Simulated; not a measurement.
Te₄Mo₃: field gradients at two levels of theory

Cell: a refined structure from the COD whose atoms were relaxed with PBE, the cell held.

```
CELL_PARAMETERS angstrom
5.08950 2.93842 3.89133
-5.08950 2.93842 3.89133
0.00000 -5.87685 3.89133
ATOMIC_POSITIONS crystal
Te 0.29278 0.29278 0.29278
Te 0.70722 0.70722 0.70722
Te 0.87596 0.61823 0.24749
Te 0.24749 0.87596 0.61823
Te 0.61823 0.24749 0.87596
Te 0.12404 0.38177 0.75251
Te 0.75251 0.12404 0.38177
Te 0.38177 0.75251 0.12404
Mo 0.95618 0.25908 0.08046
Mo 0.08046 0.95618 0.25908
Mo 0.25908 0.08046 0.95618
Mo 0.04382 0.74092 0.91954
Mo 0.91954 0.04382 0.74092
Mo 0.74092 0.91954 0.04382
```

Atoms are numbered from 1 in the order listed; like atoms form one site, named after its first atom.

First run. The numbers come from a DFT calculation (PBE, plane waves and PAW, scalar-relativistic, 420 eV cutoff, Γ-centred 5×5×5 k-points, Fermi–Dirac smearing 0.05 eV).

```csv
site,atom,V_zz (10²¹ V/m²),η
Te1,1,-8.63,0.00
Te3,3,11.52,0.80
Mo,9,3.52,0.36
```

Second run. The same atoms and settings, except that spin–orbit coupling is included (fully relativistic PAW files).

Problem. Given the first result, estimate the second.

Solution. 

```
site  atom   V_zz     η  change of V_zz
 Te1     1  -7.04  0.00           +1.59
 Te3     3  11.27  0.79           -0.25
  Mo     9   3.44  0.34           -0.08
```

The largest change of V_zz is on Te1, from -8.63 to -7.04. In per cent, |V_zz| changes by -18 to -2 on Te, -2 on Mo (all sites that start above 2).

The run finds no gap above 0.1 eV (a metal, or nearly one), so the gradients can move by 10 % or more with the k-mesh.

Of two timed runs behind this (inputs of 14 atoms), the shorter took 36 s of wall time and the longer 1.9 min, on 4 threads of Intel Xeon 6975P-C (Granite Rapids). Launch command: `dft run input.yaml --threads 4 --pin off --max-ram 8192MiB --backend cpu --events-out ev --progress --plain --runs-dir out`. The hosts were shared, so the times are rough. The program was a development build.
